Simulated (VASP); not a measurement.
# AlAs (P6_3mc) in VASP: a series of runs

Runs on AlAs. Level: PBE. Tasks: single point.

Everything below comes from runs of VASP 6.6.1. Logs are shortened: lines on timing, memory, paths and dates and some standing lists are left out, and cuts for length are marked.

### 1 The cell of the first run

Symmetry: P6_3mc, No. 186, hexagonal system. Conventional cell: a = 4.002 Å, b = 4.002 Å, c = 6.578 Å, α = 90.00°, β = 90.00°, γ = 120.00°. Around Al (site symmetry 3m) lie 4 As at 2.31 to 2.51 Å. As (site symmetry 3m) has 4 Al at 2.31 to 2.51 Å as nearest neighbours.

Measurements of this composition are mostly on another form, of space group No. 216.

### 2 Single point, PBE (all As atoms moved -0.150 Å, as atom 3 along Cartesian [0 0 1])

INCAR

```
PREC = Accurate
ENCUT = 520
EDIFF = 1E-6
ISMEAR = 0
SIGMA = 0.05
LREAL = F
LASPH = T
NELM = 100
ALGO = Fast
ISIF = 2
LWAVE = F
LCHARG = F
GGA = PE
NBANDS = 16
```

KPOINTS

```
Automatic mesh
0
Gamma
  9 9 4
```

POSCAR

```
AlAs
1.0
    4.0023940520      0.0000000000      0.0000000000
   -2.0011970260      3.4661749250      0.0000000000
    0.0000000000      0.0000000000      6.5778050000
Al As
2 2
Direct
    0.3333333333      0.6666666667      0.0006830000
    0.6666666667      0.3333333333      0.5006830000
    0.3333333333      0.6666666667      0.3525130403
    0.6666666667      0.3333333333      0.8525130403
```

Potentials or basis: VASP PAW PBE potentials, release 64 (Al, As).

Launch:

```sh
$ cat potpaw_PBE.64/Al/POTCAR potpaw_PBE.64/As/POTCAR > POTCAR
$ mpirun -np 1 vasp_std > vasp.out
```

OUTCAR:

```text
PREC = Accurate
   ENCUT = 520
   EDIFF = 1E-6
   ISMEAR = 0
   LREAL = F
   LASPH = T
   NELM = 100
   ISIF = 2
   GGA = PE

 ion  position               nearest neighbor table
   1  0.333  0.667  0.001-   3 2.31   4 2.51   4 2.51   4 2.51
   2  0.667  0.333  0.501-   4 2.31   3 2.51   3 2.51   3 2.51
   3  0.333  0.667  0.353-   1 2.31   2 2.51   2 2.51   2 2.51
   4  0.667  0.333  0.853-   2 2.31   1 2.51   1 2.51   1 2.51

  LATTYP: Found a hexagonal cell.
 ALAT       =     4.0023940520
 C/A-ratio  =     1.6434676133

  Lattice vectors:

 A1 = (   4.0023940520,   0.0000000000,   0.0000000000)
 A2 = (  -2.0011970260,   3.4661749250,   0.0000000000)
 A3 = (   0.0000000000,   0.0000000000,   6.5778050000)

Analysis of symmetry for initial positions (statically):
=====================================================================
 Subroutine PRICEL returns:
 Original cell was already a primitive cell.

 Routine SETGRP: Setting up the symmetry group for a
 hexagonal supercell.

 Subroutine GETGRP returns: Found 12 space group operations
 (whereof  6 operations were pure point group operations)
 out of a pool of 24 trial point group operations.

The static configuration has the point symmetry C_3v.
 The point group associated with its full space group is C_6v.

Analysis of symmetry for dynamics (positions and initial velocities):
=====================================================================
 Subroutine PRICEL returns:
 Original cell was already a primitive cell.

 Routine SETGRP: Setting up the symmetry group for a
 hexagonal supercell.

 Subroutine GETGRP returns: Found 12 space group operations
 (whereof  6 operations were pure point group operations)
 out of a pool of 24 trial point group operations.

The dynamic configuration has the point symmetry C_3v.
 The point group associated with its full space group is C_6v.

 Subroutine INISYM returns: Found 12 space group operations
 (whereof  6 operations are pure point group operations),
 and found     1 'primitive' translations

----------------------------------------------------------------------------------------

                                     Primitive cell

  volume of cell :      91.2539

  direct lattice vectors                    reciprocal lattice vectors
     4.002394052  0.000000000  0.000000000     0.249850461  0.144251231  0.000000000
    -2.001197026  3.466174925  0.000000000     0.000000000  0.288502462  0.000000000
     0.000000000  0.000000000  6.577805000     0.000000000  0.000000000  0.152026398

  length of vectors
     4.002394052  4.002394052  6.577805000     0.288502462  0.288502462  0.152026398

  position of ions in fractional coordinates (direct lattice)
     0.333333333  0.666666667  0.000683000
     0.666666667  0.333333333  0.500683000
     0.333333333  0.666666667  0.352513040
     0.666666667  0.333333333  0.852513040

  ion indices of the primitive-cell ions
   primitive index   ion index
                 1           1
                 2           2
                 3           3
                 4           4

----------------------------------------------------------------------------------------

 KPOINTS: Automatic mesh

Automatic generation of k-mesh.
 Grid dimensions read from file:
 generate k-points for:    9    9    4

 Generating k-lattice:

  Cartesian coordinates                     Fractional coordinates (reciprocal lattice)
     0.027761162  0.016027915  0.000000000     0.111111111 -0.000000000  0.000000000
     0.000000000  0.032055829  0.000000000     0.000000000  0.111111111  0.000000000
     0.000000000  0.000000000  0.038006599     0.000000000  0.000000000  0.250000000

  Length of vectors
     0.032055829  0.032055829  0.038006599

  Shift w.r.t. Gamma in fractional coordinates (k-lattice)
     0.000000000  0.000000000  0.000000000

 Subroutine IBZKPT returns following result:
 ===========================================

 Found     36 irreducible k-points:

 Following reciprocal coordinates:
            Coordinates               Weight
  0.000000  0.000000  0.000000      1.000000
  0.111111  0.000000  0.000000      6.000000
  0.222222  0.000000  0.000000      6.000000
  0.333333  0.000000  0.000000      6.000000
  0.444444  0.000000  0.000000      6.000000
  0.111111  0.111111  0.000000      6.000000
[... 16 lines left out ...]
  0.333333  0.222222  0.250000     24.000000
  0.333333  0.333333  0.250000      4.000000
 [... further k-points ...]
   k-points           NKPTS =     36   k-points in BZ     NKDIM =     36   number of bands    NBANDS=     16
   number of dos      NEDOS =    301   number of ions     NIONS =      4
   total plane-waves  NPLWV =  45000
   dimension x,y,z NGX =    30 NGY =   30 NGZ =   50
   dimension x,y,z NGXF=    60 NGYF=   60 NGZF=  100
   ions per type =               2   2
   NGX,Y,Z   is equivalent  to a cutoff of  12.46, 12.46, 12.64 a.u.
   NGXF,Y,Z  is equivalent  to a cutoff of  24.92, 24.92, 25.27 a.u.
 SYSTEM =  unknown system
   PREC   = accura    normal or accurate (medium, high low for compatibility)
   ISTART =      0    job   : 0-new  1-cont  2-samecut
   ICHARG =      2    charge: 1-file 2-atom 10-const
   ISPIN  =      1    spin polarized calculation?
   LNONCOLLINEAR =      F non collinear calculations
   LSORBIT =      F    spin-orbit coupling
   LASPH  =      T    aspherical Exc in radial PAW
   ENCUT  =  520.0 eV  38.22 Ry    6.18 a.u.   7.44  7.44 12.23*2*pi/ulx,y,z
   NELM   =    100;   NELMIN=  2; NELMDL= -5     # of ELM steps
   EDIFF  = 0.1E-05   stopping-criterion for ELM
   LREAL  =      F    real-space projection
   EDIFFG = 0.1E-04   stopping-criterion for IOM
   NSW    =      0    number of steps for IOM
   IBRION =     -1    ionic relax: 0-MD 1-quasi-New 2-CG
   NFREE  =      0    steps in history (QN), initial steepest desc. (CG)
   ISIF   =      2    stress and relaxation
   ISYM   =      2    0-nonsym 1-usesym 2-fastsym
   POTIM  = 0.5000    time-step for ionic-motion
   TEBEG  =    0.0;   TEEND  =   0.0 temperature during run
   PSTRESS=    0.0 pullay stress
   NELECT =      16.0000    total number of electrons
   NUPDOWN=      -1.0000    fix difference up-down
   EMIN   =  10.00;   EMAX   =-10.00  energy-range for DOS
   EFERMI =   0.00;   METHOD = LEGACY
   ISMEAR =     0;   SIGMA  =   0.05  broadening in eV -4-tet -1-fermi 0-gaus
   EFERMI_NEDOS =   21; number of points for ismear=-14 and -15
   IALGO  =     68    algorithm
   IMIX   =      4    mixing-type and parameters
     AMIX     =   0.40;   BMIX     =  1.00
     AMIX_MAG =   1.60;   BMIX_MAG =  1.00
  volume/ion in A,a.u.               =      22.81       153.95
  Fermi-wavevector in a.u.,A,eV,Ry     =   0.916286  1.731529 11.423180  0.839580
  Thomas-Fermi vector in A             =   2.041124
   LORBIT       =      0    0 simple, 1 ext, 2 COOP (PROOUT), +10 PAW based schemes
   GGA     = PE    functional components
   LHFCALC =     F    Hartree Fock is set to
   AEXX    =    0.0000 exact exchange contribution
   IVDW    =     0    specifies the selected vdW correction
   LEPSILON=     F    determine dielectric tensor
   LRPA    =     F    only Hartree local field effects (RPA)
 non-spin polarized calculation
 RMM-DIIS sequential band-by-band and
 Gauss-broadening in eV      SIGMA  =   0.05
  energy-cutoff  :      520.00
  volume of cell :       91.25
 maximum number of plane-waves:      2515
 NGX is ok and might be reduce to    30
   NGX = 15   NGY = 15   NGZ = 25

 number of electron      15.9999999 magnetization

 Free energy of the ion-electron system (eV)
  ---------------------------------------------------
  ext. energy  EPLUGINS =         0.00000000
  ---------------------------------------------------
  free energy    TOTEN  =       -18.49758998 eV

  energy without entropy =      -18.49758998  energy(sigma->0) =      -18.49758998

 E-fermi :   4.4299     XC(G=0):  -9.0170

 val. band max:        4.1544676690   @ k =   0.0000   0.0000   0.0000
 cond. band min:       5.7272096420   @ k =   0.4444   0.0000   0.2500
 fundamental gap:      1.5727419730
 Fermi energy:         4.4298781318

 k-point     1 :       0.0000    0.0000    0.0000
  band No.  band energies     occupation
      1      -8.0146      2.00000
      2      -6.5197      2.00000
      3      -2.0955      2.00000
      4       3.0862      2.00000
      5       3.0862      2.00000
      6       3.3090      2.00000
[... 8 lines left out ...]
     15       9.7438      0.00000
     16      10.9870      0.00000

 k-point     2 :       0.1111    0.0000    0.0000
  band No.  band energies     occupation
      1      -7.9096      2.00000
      2      -6.4498      2.00000
      3      -1.9979      2.00000
      4       2.2355      2.00000
      5       2.8643      2.00000
      6       3.0768      2.00000
[... 8 lines left out ...]
     15      10.1806      0.00000
     16      10.2532      0.00000

 k-point     3 :       0.2222    0.0000    0.0000
  band No.  band energies     occupation
      1      -7.6095      2.00000
      2      -6.2720      2.00000
      3      -1.7377      2.00000
      4       0.9269      2.00000
      5       1.7397      2.00000
      6       2.4275      2.00000
[... 8 lines left out ...]
     15      10.7650      0.00000
     16      11.0824      0.00000

 k-point     4 :       0.3333    0.0000    0.0000
  band No.  band energies     occupation
      1      -7.1712      2.00000
      2      -6.0944      2.00000
      3      -1.4736      2.00000
      4       0.0357      2.00000
      5       0.5163      2.00000
      6       2.0455      2.00000
[... 8 lines left out ...]
     15      11.4550      0.00000
     16      12.2475      0.00000
[... 324 lines left out ...]
 k-point    22 :       0.2222    0.2222    0.2500
  band No.  band energies     occupation
      1      -6.8202      2.00000
      2      -6.1917      2.00000
      3      -1.3041      2.00000
      4      -0.3880      2.00000
      5       0.9413      2.00000
      6       1.0584      2.00000
[... 8 lines left out ...]
     15      10.5840      0.00000
     16      11.4342      0.00000

 k-point    23 :       0.3333    0.2222    0.2500
  band No.  band energies     occupation
      1      -6.4659      2.00000
      2      -6.1357      2.00000
      3      -1.3429      2.00000
      4      -0.8829      2.00000
      5       0.4928      2.00000
      6       1.3093      2.00000
[... 8 lines left out ...]
     15      11.4369      0.00000
     16      12.1263      0.00000

 k-point    24 :       0.3333    0.3333    0.2500
  band No.  band energies     occupation
      1      -6.2275      2.00000
      2      -6.2275      2.00000
      3      -1.1029      2.00000
      4      -1.1029      2.00000
      5       0.1388      2.00000
      6       1.3261      2.00000
[... 8 lines left out ...]
     15      11.7883      0.00000
     16      12.2011      0.00000

 [... further k-points ...]

------------------------ aborting loop because EDIFF is reached ----------------------------------------

  FORCE on cell =-STRESS in cart. coord.  units (eV):
  Direction    XX          YY          ZZ          XY          YZ          ZX
  --------------------------------------------------------------------------------------
  -------------------------------------------------------------------------------------
  Total       -0.0697833     -0.0697833      5.0713047      0.0000000     -0.0000000      0.0000000
  in kB       -1.2252115     -1.2252115     89.0387335      0.0000000     -0.0000000      0.0000000
  external PRESSURE =      28.8627702 kB  Pullay stress =       0.0000000 kB

 VOLUME and BASIS-vectors are now :
 -----------------------------------------------------------------------------
  energy-cutoff  :      520.00
  volume of cell :       91.25
      direct lattice vectors                 reciprocal lattice vectors
     4.002394052  0.000000000  0.000000000     0.249850461  0.144251231  0.000000000
    -2.001197026  3.466174925  0.000000000     0.000000000  0.288502462  0.000000000
     0.000000000  0.000000000  6.577805000     0.000000000  0.000000000  0.152026398

 POSITION                                       TOTAL-FORCE (eV/Angst)
 -----------------------------------------------------------------------------------
     -0.00000      2.31078      0.00449        -0.000000     -0.000000     -1.728947
      2.00120      1.15539      3.29340         0.000000      0.000000     -1.728947
     -0.00000      2.31078      2.31876        -0.000000      0.000000      1.728947
      2.00120      1.15539      5.60766         0.000000      0.000000      1.728947
 -----------------------------------------------------------------------------------
    total drift:                               -0.000000     -0.000000      0.000675

  FREE ENERGIE OF THE ION-ELECTRON SYSTEM (eV)
  ---------------------------------------------------
  free  energy   TOTEN  =       -18.4975899762 eV

  energy  without entropy=      -18.4975899762  energy(sigma->0) =      -18.49758998
```

Wall time 43 s (1 thread of Intel Xeon Platinum 8488C (Sapphire Rapids), shared host); peak memory 0.22 GiB.

Results:

```
Free energy            : -18.4976 eV
Pressure               : 2.9 GPa
Largest force          : 1.729 eV/Å
Band gap on the k mesh : 1.57 eV, indirect (least direct gap 1.77 eV)
```

Forces in eV/Å, atoms in the order of the input:
```
Al   0.000  0.000 -1.729
Al   0.000  0.000 -1.729
As   0.000  0.000  1.729
As   0.000  0.000  1.729
```

Levels at points of the mesh, in eV from the valence-band top:
| k point | band 6 | band 7 | band 8 | band 9 | band 10 | band 11 |
| --- | --- | --- | --- | --- | --- | --- |
| (0.00, 0.00, 0.00) | -0.85 | 0.00 | 0.00 | 1.77 | 1.80 | 3.73 |
| (0.00, 0.00, 0.50) | -0.60 | -0.60 | -0.60 | 2.55 | 2.55 | 4.40 |

Caveat: an odd mesh through Γ misses points on the zone boundary, where band edges often lie; forces of over 1 eV/Å show positions far from the minimum, so gaps and moduli don't describe the material at rest.

### 3 Single point, PBE (all As atoms moved +0.050 Å, as atom 3 along Cartesian [0 0 1])

INCAR

```
PREC = Accurate ; ENCUT = 520
EDIFF = 1E-6 ; ISMEAR = 0
SIGMA = 0.05 ; LREAL = False
LASPH = True ; NELM = 80
ALGO = Normal ; ISIF = 2
LWAVE = False ; LCHARG = False
GGA = PE ; NBANDS = 16
```

KPOINTS is that of step 2.

POSCAR: that of step 2 with these lines changed.

```diff
@@ -10,3 +10,3 @@
     0.6666666667      0.3333333333      0.5006830000
-    0.3333333333      0.6666666667      0.3525130403
-    0.6666666667      0.3333333333      0.8525130403
+    0.3333333333      0.6666666667      0.3829183199
+    0.6666666667      0.3333333333      0.8829183199
```

Potentials or basis: VASP PAW PBE potentials, release 64 (Al, As).

Launch:

```sh
$ cat potpaw_PBE.64/Al/POTCAR potpaw_PBE.64/As/POTCAR > POTCAR
$ mpirun -np 1 vasp_std > vasp.out
```

Run time: 35 s. Hardware: 1 thread of Intel Xeon Platinum 8488C (Sapphire Rapids), shared host; peak memory 0.22 GiB.

The run converged. Its results:

```yaml
Free_energy: -18.7133 eV
Pressure: 2.4 GPa
Largest_force: 0.430 eV/Å
Band_gap_on_the_k_mesh: 1.67 eV, direct
```

Forces in eV/Å, atoms in the order of the input:
```
Al   0.000  0.000  0.430
Al   0.000  0.000  0.430
As   0.000  0.000 -0.430
As   0.000  0.000 -0.430
```

Stress tensor (GPa, compression positive):
```
3.15 0.00 0.00
0.00 3.15 0.00
0.00 0.00 0.82
```

Levels at points of the mesh, in eV from the valence-band top:
```tsv
k point	band 4	band 5	band 6	band 7	band 8	band 9	band 10	band 11	band 12	band 13
(0.00, 0.00, 0.00)	-1.06	-1.06	-0.12	-0.12	0.00	1.67	2.00	3.94	3.94	4.31
(0.00, 0.00, 0.50)	-3.42	-0.64	-0.64	-0.64	-0.64	2.44	2.44	4.49	4.49	4.49
```

Caveat: an odd mesh through Γ misses points on the zone boundary, where band edges often lie.

### 4 Single point, PBE (all As atoms moved -0.200 Å, as atom 3 along Cartesian [0 0 1])

INCAR

```
SYSTEM = AlAs
PREC = Accurate
ENCUT = 520
EDIFF = 1E-6
ISMEAR = 0
SIGMA = 0.05
LREAL = .False.
LASPH = .True.
NELM = 100
ALGO = Fast
ISIF = 2
LWAVE = .False.
LCHARG = .False.
GGA = PE
NBANDS = 16
```

KPOINTS

```
regular mesh
0
Gamma
  9 9 4
  0 0 0
```

POSCAR: that of step 3 with these lines changed.

```diff
@@ -10,3 +10,3 @@
     0.6666666667      0.3333333333      0.5006830000
-    0.3333333333      0.6666666667      0.3829183199
-    0.6666666667      0.3333333333      0.8829183199
+    0.3333333333      0.6666666667      0.3449117204
+    0.6666666667      0.3333333333      0.8449117204
```

Launch:

```sh
$ cat potpaw_PBE.64/Al/POTCAR potpaw_PBE.64/As/POTCAR > POTCAR
$ mpirun -np 1 vasp_std > vasp.out
```

It took 39 s on 1 thread of Intel Xeon Platinum 8488C (Sapphire Rapids), shared host; peak memory 0.22 GiB.

Results (log left out):

```yaml
Free_energy: -18.2874 eV
Pressure: 3.5 GPa
Largest_force: 2.493 eV/Å
Band_gap_on_the_k_mesh: 1.39 eV, indirect (least direct gap 1.70 eV)
```

Forces in eV/Å, atoms in the order of the input:
```
Al   0.000  0.000 -2.493
Al   0.000  0.000 -2.493
As   0.000  0.000  2.493
As   0.000  0.000  2.493
```

Stress tensor (GPa, compression positive):
```
-0.82  0.00  0.00
 0.00 -0.82  0.00
 0.00  0.00 12.12
```

Levels at points of the mesh, in eV from the valence-band top:
```csv
k point,band 4,band 5,band 6,band 7,band 8,band 9,band 10,band 11,band 12,band 13
"(0.00, 0.00, 0.00)",-1.10,-1.10,-1.07,0.00,0.00,1.70,1.81,3.66,3.66,4.56
"(0.00, 0.00, 0.50)",-4.23,-0.62,-0.62,-0.62,-0.62,2.56,2.56,4.36,4.36,4.36
```

Caveat: an odd mesh through Γ misses points on the zone boundary, where band edges often lie; forces of over 1 eV/Å show positions far from the minimum, so gaps and moduli don't describe the material at rest.

### 5 Summary

| cell | gap on the mesh (eV) | pressure (GPa) | largest force (eV/Å) |
| --- | --- | --- | --- |
| all As atoms moved -0.150 Å, as atom 3 along Cartesian [0 0 1] | 1.57 | 2.9 | 1.73 |
| all As atoms moved +0.050 Å, as atom 3 along Cartesian [0 0 1] | 1.67 | 2.4 | 0.43 |
| all As atoms moved -0.200 Å, as atom 3 along Cartesian [0 0 1] | 1.39 | 3.5 | 2.49 |

Alike in all rows: task single point; level PBE; potentials or basis VASP PAW PBE potentials, release 64 (Al, As); no spin polarisation; k mesh 9 × 9 × 4; cutoff (eV) 520; smearing gaussian 0.05 eV.

Caveats: an odd mesh through Γ misses points on the zone boundary, where band edges often lie; forces of over 1 eV/Å show positions far from the minimum, so gaps and moduli don't describe the material at rest (some runs).

Absolute energies hang on the potentials; compare differences alone.
